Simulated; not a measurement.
The system is YbSe.

```
Yb Se
1.0
     0.00000    2.93350    2.93350
     2.93350    0.00000    2.93350
     2.93350    2.93350    0.00000
Yb Se
1 1
Cartesian
  0.0000 0.0000 0.0000
  2.9335 2.9335 2.9335
```

Base run:

| Quantity | Value |
| --- | --- |
| Program | unnamed code |
| Functional | PBE |
| Potentials or basis | built-in PAW |
| Cutoff | 420 eV (not typed: the program's choice for these potentials) |
| k mesh | 7 × 7 × 7 |
| Occupations | fermi-dirac, width 0.05 eV |
| Spin | collinear spin, ferromagnetic start |
| Starting moments | [1.0, 0.0] μB |
| Fixed moment | 1 μB |

Its results: pressure -1.8 GPa; site moments Yb +0.62; Se +0.05 μB.

Task: After a change of settings the same cell gave: pressure -0.5 GPa; site moments Yb +0.15; Se +0.00 μB. Which change was it?
A. fixed moment from 1 μB to 2 μB; moments at the start from [1.0, 0.0] to [2.0, 0.0]
B. fixed moment from 1 μB to 0.8 μB; moments at the start from [1.0, 0.0] to [0.8, 0.0]
C. fixed moment from 1 μB to 1.2 μB; moments at the start from [1.0, 0.0] to [1.2, 0.0]
D. fixed moment from 1 μB to 0.2 μB; moments at the start from [1.0, 0.0] to [0.2, 0.0]

Result: D.

Caveats: the total moment is fixed, so each spin has its own Fermi level; the thresholds are loose for stress.

Timing: 8 timed runs behind this (PBE single point; inputs of 2 atoms) took 2.1 to 4.3 s of wall time each (median 2.9 s), on 2 threads of Arm Neoverse V2. Launch command: `dft run input.yaml --threads 2 --pin off --max-ram 5632MiB --backend cpu --events-out ev --progress --plain --runs-dir out`. The hosts were shared, so the times are rough. The program was a development build.
